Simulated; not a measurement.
# MnAu (Pm-3m): single point with RPBE

Aim: the single point of MnAu with RPBE.

All numbers are computed with an electronic-structure code; they aren't measurements. Logs are shortened: lines on timing, memory, paths and dates and some standing lists are left out, and cuts for length are marked.

## 1. Starting point

It takes space group Pm-3m (No. 221, cubic). The conventional cell has a = 3.208 Å, b = 3.208 Å, c = 3.208 Å, α = 90.00°, β = 90.00°, γ = 90.00°. Au (site symmetry m-3m) has 8 Mn at 2.78 Å as nearest neighbours. Mn (site symmetry m-3m) is surrounded by 8 Au at 2.78 Å.

The cell comes from a database or a generator and needn't be the stable form of this composition.

## 2. Single point, RPBE, collinear spin, ferromagnetic start

input.yaml reads:

```yaml
crystal:
  lattice:
    - [3.20775807, 0.0, 0.0]
    - [0.0, 3.20775807, 0.0]
    - [0.0, 0.0, 3.20775807]
  atoms:
    - { symbol: Au, position: [0.0, 0.0, 0.0] }
    - { symbol: Mn, position: [0.5, 0.5, 0.5], spin: 4.0 }
hamiltonian:
  xc: rpbe
  pseudopotentials: { kind: paw }
magnetization:
  spin_polarized: true
kpoints:
  mp_grid: { grid: [8, 8, 8] }
scf:
  occupations: { method: gaussian, width: 0.05 }
output:
  forces: true
  stress: true
  eigenvalues: true
  write_density: true
  write_potential: true
  elf: true
  volumetric_format: npy
```

Potentials or basis: built-in PAW.

The run is started by

```sh
> dft run input.yaml --threads 2 --pin off --max-ram 5632MiB --backend cpu --events-out ev --progress --plain --runs-dir out
```

Standard output:

```text
Warning: RAYON_NUM_THREADS=2 ignored (pool sized by the plan → 2); use --threads N
Engine: dft, x86_64-unknown-linux-gnu
Pseudopotentials: kind: paw
Pseudopotential: Au, paw, valence charge 19, recommended cutoff 420 eV (normal), Au.paw
Pseudopotential: Mn, paw, valence charge 15, recommended cutoff 420 eV (normal), Mn.paw
Functional definition: RPBE
  parameter kappa = 0.804
  parameter beta = 0.06672455060314922
  exchange = rpbe_x(kappa = kappa, mu = beta*pi^2/3)
  correlation = pbe_c(beta = beta)
Crystal: 2 atoms, lattice volume = 33.007 Å³
Basis set: ecut = 420 eV, 619 PW (Γ), exchange–correlation on 48×48×48 points (8 copies of the dense FFT grid, shifted against one another)
Bands: 23, of which v1, the nominal top of the filled ones, is band 17 counted from 1 (16 counted from 0)
Symmetry: 48 space group operations
Space group: Pm-3m (ITA 221), of the structure as read, at distance tolerance 3.2e-5 Å
Magnetic group: BNS 221.92 (UNI 1594), of the structure as read, at distance tolerance 3.2e-5 Å
k-points: 35 of 512
Non-local potential: Au, projectors of the file, l = 0: 3, l = 1: 2, l = 2: 2, l = 3: 1
Non-local potential: Mn, projectors of the file, l = 0: 3, l = 1: 2, l = 2: 3, l = 3: 1
PAW form: soft (Blöchl's): semilocal exchange-correlation on the pseudo side does not see the compensation charge
PAW frozen core: Au, regenerated for the run's functional, and the local potential with it (the file was generated under x = pbe(κ = 0.804, μ = 0.2195149727645171), c = pbe(β = 0.06672455060314922))
PAW frozen core: Mn, regenerated for the run's functional, and the local potential with it (the file was generated under x = pbe(κ = 0.804, μ = 0.2195149727645171), c = pbe(β = 0.06672455060314922))
PAW one-centre angular grid: Au, 590 points (default); XC on 64 Gauss nodes
PAW one-centre angular grid: Mn, 590 points (default); XC on 64 Gauss nodes
Initial density: superposition of atomic densities (chi_scale 0.1, normalization cell, long waves kept (reshape's long-wave potential 0.00 eV rms))
Starting moments: Σ|m| = 4 μB on 1 of 2 sites
Initial wavefunctions: pseudopotential atomic-orbital guess
Functional: x = rpbe, c = pbe(β = 0.06672455060314922)
SCF iter   1: F=—  HF=-17071.255078 eV  |F-HF|=—  |Δ(HF+E_count)|=         —  Δρ=2.02e-1 (↑1.48e-1 ↓2.02e-1)  dr2=5.84e1  dr2_m=2.74e-1  M=3.531 μB ∫|m|=3.560 μB  β_m=0.30  ethr=3.10e-3  ⟨swp⟩=4.6  Hψ=5969  notcnv=0
Mixer restart at iter 1: flushing history
preconditioner: auto → none  [metal: Δε(μ)=0.020 eV  Ē_g=7.680 eV  σ=0.050 eV  W_gap=0.21  n_scr=6 (ndim 8)  ℏωp=27.4 eV  f_vac=0.000  D(μ)=5.44/eV (n_scr^D=80)  sad-step TF]
SCF iter   2: F=—  HF=-17068.197382 eV  |F-HF|=—  |Δ(HF+E_count)|=    3.06e0  Δρ=5.11e-2 (↑5.11e-2 ↓5.02e-2)  dr2=6.12e0  dr2_m=2.97e-2  M=3.846 μB ∫|m|=3.941 μB  β_m=0.35  ethr=3.10e-3  ⟨swp⟩=3.1  Hψ=4054  notcnv=0  defer=64
SCF iter   3: F=—  HF=-17067.086003 eV  |F-HF|=—  |Δ(HF+E_count)|=    1.11e0  Δρ=1.93e-2 (↑1.93e-2 ↓1.88e-2)  dr2=1.76e-1  dr2_m=4.99e-2  M=3.982 μB ∫|m|=4.117 μB  β_m=0.48  ethr=3.10e-3  ⟨swp⟩=2.8  Hψ=3174  notcnv=0  defer=70
SCF iter   4: F=—  HF=-17067.100527 eV  |F-HF|=—  |Δ(HF+E_count)|=   1.45e-2  Δρ=2.19e-2 (↑1.33e-2 ↓2.19e-2)  dr2=3.66e-1  dr2_m=8.22e-3  M=4.005 μB ∫|m|=4.175 μB  β_m=0.44  ethr=5.17e-4  ⟨swp⟩=3.0  Hψ=3868  notcnv=0  defer=70
SCF iter   5: F=—  HF=-17067.120979 eV  |F-HF|=—  |Δ(HF+E_count)|=   2.05e-2  Δρ=1.57e-2 (↑5.44e-3 ↓1.57e-2)  dr2=1.26e-1  dr2_m=2.35e-2  M=4.073 μB ∫|m|=4.239 μB  β_m=0.72  ethr=5.17e-4  ⟨swp⟩=2.4  Hψ=2630  notcnv=0  defer=70
SCF iter   6: F=—  HF=-17067.119408 eV  |F-HF|=—  |Δ(HF+E_count)|=   1.57e-3  Δρ=5.99e-3 (↑3.29e-3 ↓5.99e-3)  dr2=1.31e-2  dr2_m=5.20e-3  M=4.096 μB ∫|m|=4.264 μB  β_m=0.86  ethr=3.71e-4  ⟨swp⟩=2.1  Hψ=2229  notcnv=0  defer=70
SCF iter   7: F=—  HF=-17067.117346 eV  |F-HF|=—  |Δ(HF+E_count)|=   2.06e-3  Δρ=1.54e-3 (↑1.54e-3 ↓1.34e-3)  dr2=2.76e-4  dr2_m=5.75e-4  M=4.103 μB ∫|m|=4.274 μB  β_m=0.90  ethr=3.86e-5  ⟨swp⟩=1.9  Hψ=2375  notcnv=0  defer=70
SCF iter   8: F=—  HF=-17067.117324 eV  |F-HF|=—  |Δ(HF+E_count)|=   2.20e-5  Δρ=1.11e-3 (↑4.74e-4 ↓1.11e-3)  dr2=5.20e-4  dr2_m=1.45e-4  M=4.102 μB ∫|m|=4.273 μB  β_m=0.95  ethr=8.13e-7  ⟨swp⟩=2.2  Hψ=2195  notcnv=0  defer=70
SCF iter   9: F=—  HF=-17067.117248 eV  |F-HF|=—  |Δ(HF+E_count)|=   7.62e-5  Δρ=3.73e-4 (↑1.77e-4 ↓3.73e-4)  dr2=5.89e-5  dr2_m=1.77e-5  M=4.103 μB ∫|m|=4.274 μB  β_m=0.97  ethr=8.13e-7  ⟨swp⟩=1.9  Hψ=1965  notcnv=0  defer=70
SCF iter  10: F=—  HF=-17067.117228 eV  |F-HF|=—  |Δ(HF+E_count)|=   1.95e-5  Δρ=9.38e-6 (↑5.02e-6 ↓9.38e-6)  dr2=5.01e-8  dr2_m=7.14e-9  M=4.103 μB ∫|m|=4.275 μB  β_m=0.99  ethr=1.73e-7  ⟨swp⟩=2.1  Hψ=2091  notcnv=0  defer=70
SCF iter  11: F=-17067.117229 eV  HF=-17067.117229 eV  |F-HF|=1.32e-8  |Δ(HF+E_count)|=   3.61e-8  Δρ=3.90e-6 (↑3.14e-6 ↓3.90e-6)  dr2=1.62e-8  dr2_m=3.96e-10  M=4.103 μB ∫|m|=4.275 μB  ethr=1.47e-10  ⟨swp⟩=8.5  Hψ=10072  notcnv=0
SCF 1 converged in 11 iterations: F = -17067.117229 eV  dr2 = 1.62e-8
SCF converged after 11 iterations
Magnetization: 4.1029 μB (19.0515 up, 14.9485 down)
Absolute magnetization: 4.2758 μB (∫|ρ↑−ρ↓|, with the PAW one-centre terms)
Spin contamination: 0.1369 ħ² per cell (⟨S²⟩ above its minimum at these occupations)
Per-site moments (μB) at R_I (Å): [(0.08277273687418525, 1.1459249908484985), (3.9395932125697097, 1.1459249908484985)]
Free energy (F): -17067.117229 eV
Harris-Foulkes:  -17067.117229 eV  (|F-HF|=1.32e-8)
Internal energy: -17067.115179 eV  (E = F + TS)
E sigma→0 (E₀):  -17067.116204 eV
Entropy (-TS):   -0.002050 eV (-1.025 meV/atom)
Fermi energy:    17.595003 eV
--- Per-component energies (eV) ---
  E_band       = -477.728647
  E_kinetic    = 904.518733
  E_local      = -3709.087703  (includes V_loc(G=0)·N_el)
  E_nonlocal   = 320.370664
  E_hartree    = 1545.512379
  E_xc         = -340.719778
  E_vxc        = -418.674998  (∫ρ·V_xc dr)
  E_paw        = -11029.806710  (= ΣΔE_a)
  E_vpaw       = -665.876600  (= ΣTr[D̂ρ^β])
  E_aug_tail   = 0.001501  (compensation charges beyond the density's cutoff)
  E_ewald      = -4757.807373
  E_core_change = -0.096892  (= ΣΔE_core)
  E_smearing   = -0.002050  (= −TS)
  E_closure    = 0.000000  (closes the sum)
  Σ components = -17067.117229   (vs F -17067.117229, Δ=0.00e0)
--- Forces (eV/Å), atoms counted from 1 ---
  atom   1  Au    -0.00000000     0.00000000     0.00000000
  atom   2  Mn     0.00000000     0.00000000     0.00000000
  max |Σ_I F_I| component: 1.03e-28 eV/Å
--- Stress (GPa, compression-positive) ---
        4.904392      -0.000000       0.000000
       -0.000000       4.904392       0.000000
        0.000000       0.000000       4.904392
  P = ⅓ Tr σ = 4.9044 GPa (49.044 kbar)
--- Band table (eV; the first three rows and the last of 70) ---
  k-point 0 ↑: bands = ["-88.3926", "-63.9978", "-39.8369", "-39.8369", "-39.8369", "-32.6685", "-32.6685", "-32.6685", "8.3314", "11.2836", "11.2836", "13.2195", "13.2195", "13.2195", "15.1381", "15.1381", "16.0341", "16.0341", "16.0341", "23.7720", "23.7720", "23.7720", "29.0925"]
  k-point 1 ↑: bands = ["-88.3925", "-63.9976", "-39.8414", "-39.8365", "-39.8365", "-32.6722", "-32.6684", "-32.6684", "8.6014", "11.3787", "11.4293", "13.1834", "13.1834", "13.2860", "15.0224", "15.1829", "15.8191", "15.8191", "15.9526", "22.1857", "24.3341", "24.3341", "29.6578"]
  k-point 2 ↑: bands = ["-88.3922", "-63.9971", "-39.8521", "-39.8355", "-39.8355", "-32.6813", "-32.6682", "-32.6682", "9.3542", "11.6385", "11.8130", "13.0968", "13.0968", "13.4657", "14.7118", "15.2892", "15.3706", "15.3706", "15.7367", "19.5683", "25.8080", "25.8080", "29.7464"]
  k-point 34 ↓: bands = ["-88.3054", "-59.7317", "-39.7606", "-39.7606", "-39.7606", "-28.4807", "-28.4807", "-28.4807", "11.8905", "11.8905", "11.8905", "14.6158", "14.6158", "16.3807", "16.3807", "16.3807", "19.9094", "19.9094", "20.7390", "24.4283", "24.4283", "24.4283", "24.8606"]
```

It took 18 s on 2 threads of Intel Xeon at 2.50GHz (Skylake/Cascade Lake), shared host; peak memory 0.37 GiB.

Results:

```yaml
Free_energy: -17067.1172 eV
Pressure: 4.9 GPa
Band_gap_on_the_k_mesh: none (metal or under the smearing width)
Net_moment: 4.10 μB per cell
Absolute_moment: 4.28 μB per cell
Site_moments: Au +0.08; Mn +3.94 μB
```

Caveat: the PAW data sets come from PBE, with cores solved anew for the run's functional, which leaves a small shift of forces and pressure.
